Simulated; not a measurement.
Crystal: GaGeTe.

```
Te Ge Ga
1.0
     2.03608    1.17553   12.00491
    -2.03608    1.17553   12.00491
     0.00000   -2.35107   12.00491
Te Ge Ga
2 2 2
Direct
  0.88637 0.88637 0.88637
  0.11363 0.11363 0.11363
  0.67776 0.67776 0.67776
  0.32224 0.32224 0.32224
  0.74541 0.74541 0.74541
  0.25459 0.25459 0.25459
```

The cell is a database's computed one.

```yaml
Program: an electronic-structure code
Task: relaxation of cell and atoms
Functional: BLYP
Dispersion: D3(BJ)
Potentials_or_basis: built-in PAW
Cutoff: "420 eV (not typed: the program's choice for these potentials)"
k_mesh: 8 × 8 × 8
Occupations: fermi-dirac, width 0.05 eV
Spin: no spin polarisation
```

At the start: volume 28.73 Å³/atom.

Task: Where does the relaxation end?

Result: It ends after 6 steps and the volume is 27.66 Å³/atom (-3.7 %); space group R-3m (No. 166, to 0.05 Å).

Step by step:
| step | energy change (eV) | largest force (eV/Å) | volume (Å³) |
| --- | --- | --- | --- |
| 1 | 0.0000 | 0.3650 | 172.40 |
| 2 | -0.0626 | 0.3943 | 168.75 |
| 3 | -0.0956 | 0.1318 | 165.48 |
| 4 | -0.0986 | 0.0499 | 166.19 |
| 5 | -0.0991 | 0.0065 | 165.94 |
| 6 | -0.0981 | 0.0065 | 165.94 |

Final structure:
```
Te Ge Ga
1.0
     2.04582    1.18115   11.44556
    -2.04582    1.18115   11.44556
     0.00000   -2.36231   11.44556
Te Ge Ga
2 2 2
Direct
  0.88004 0.88004 0.88004
  0.11996 0.11996 0.11996
  0.67829 0.67829 0.67829
  0.32171 0.32171 0.32171
  0.74955 0.74955 0.74955
  0.25045 0.25045 0.25045
```

Caveat: the plane-wave basis is chosen anew once the cell has moved, so the energies of steps on either side of that aren't comparable; the PAW data sets come from PBE, with cores solved anew for the run's functional, which leaves a small shift of forces and pressure.

Run time: the BLYP+D3(BJ) cell relaxation behind this (6 atoms in its input) took 65 s (wall time) on 2 threads of Intel Xeon 6975P-C (Granite Rapids), with a peak memory of 0.83 GiB. The command was `dft run input.yaml --threads 2 --pin off --max-ram 5632MiB --backend cpu --events-out ev --progress --plain --runs-dir out`. The host was shared, and the program was a development build.
